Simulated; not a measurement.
# Rb2Sb4S7: ¹²¹Sb nuclear quadrupole resonance

Cell: a Materials Project structure (computed, not necessarily an observed phase).

```cif
data_Rb2Sb4S7
_symmetry_space_group_name_H-M 'P-1'
_symmetry_Int_Tables_number 2
_cell_length_a 7.8023
_cell_length_b 9.6321
_cell_length_c 11.5363
_cell_angle_alpha 80.281
_cell_angle_beta 85.436
_cell_angle_gamma 77.113
loop_
_atom_site_label
_atom_site_type_symbol
_atom_site_symmetry_multiplicity
_atom_site_Wyckoff_symbol
_atom_site_fract_x
_atom_site_fract_y
_atom_site_fract_z
Rb1 Rb 2 i 0.7333 0.3307 0.8879
Rb2 Rb 2 i 0.5768 0.7342 0.4410
Sb5 Sb 2 i 0.9721 0.9444 0.6590
Sb6 Sb 2 i 0.8373 0.4357 0.1845
Sb7 Sb 2 i 0.2709 0.1375 0.9528
Sb8 Sb 2 i 0.4981 0.1878 0.2312
S13 S 2 i 0.2003 0.8723 0.8451
S14 S 2 i 0.3567 0.3283 0.0490
S15 S 2 i 0.5506 0.4341 0.2866
S16 S 2 i 0.7782 0.0120 0.4708
S17 S 2 i 0.9778 0.6881 0.6483
S19 S 2 i 0.5477 0.0672 0.8432
S22 S 2 i 0.1351 0.3240 0.7774
```

One atom of each set is listed.

Level of theory: DFT, r2SCAN, plane waves and PAW, scalar-relativistic, 500 eV cutoff, Γ-centred 4×3×3 k-points, Fermi–Dirac smearing 0.02 eV.

¹²¹Sb: I = 5/2, Q = -543.0 mb (year-2017 value). Static lattice, zero field.

Problem. At which frequencies do the ¹²¹Sb NQR lines lie?

Solution. For I = 5/2 and η = 0 the lines are 3|C_Q|/20 and twice that; η pulls their ratio below 2.

```csv
site,atoms,V_zz (10²¹ V/m²),C_Q (MHz),η,line frequencies (MHz)
Sb5,2,-24.5,322,0.46,"58.5, 92.9"
Sb6,2,-25.7,337,0.14,"51.7, 100.8"
Sb7,2,-25.6,337,0.24,"53.5, 99.9"
Sb8,2,-26.8,352,0.35,"59.6, 103.2"
```

Problem. And for ¹²³Sb (I = 7/2, Q = -692.0 mb) on Sb8?

Solution. C_Q scales with Q to 449 MHz, with lines at 44.1, 60.9, 95.0, 105.0 MHz.

At Sb6 V_zz stands upright on the plane through its three neighbours (within 7°).

Without spin–orbit coupling (the program notes it for Sb) the gradients can shift by some per cent, and by up to a factor of two, as the program warns. With these PAW files V_zz is typically within 2 to 3 % of all-electron values, but misses above 10 % occur on Sb.

The run took 22 min of wall time (22 min of CPU time) and 2.9 GiB at its peak, on 1 thread of Arm Neoverse V1 (aarch64; 8 cores open to the job, memory cap 3.0 GiB, no GPU), a shared host with a load of 0.7 a core.
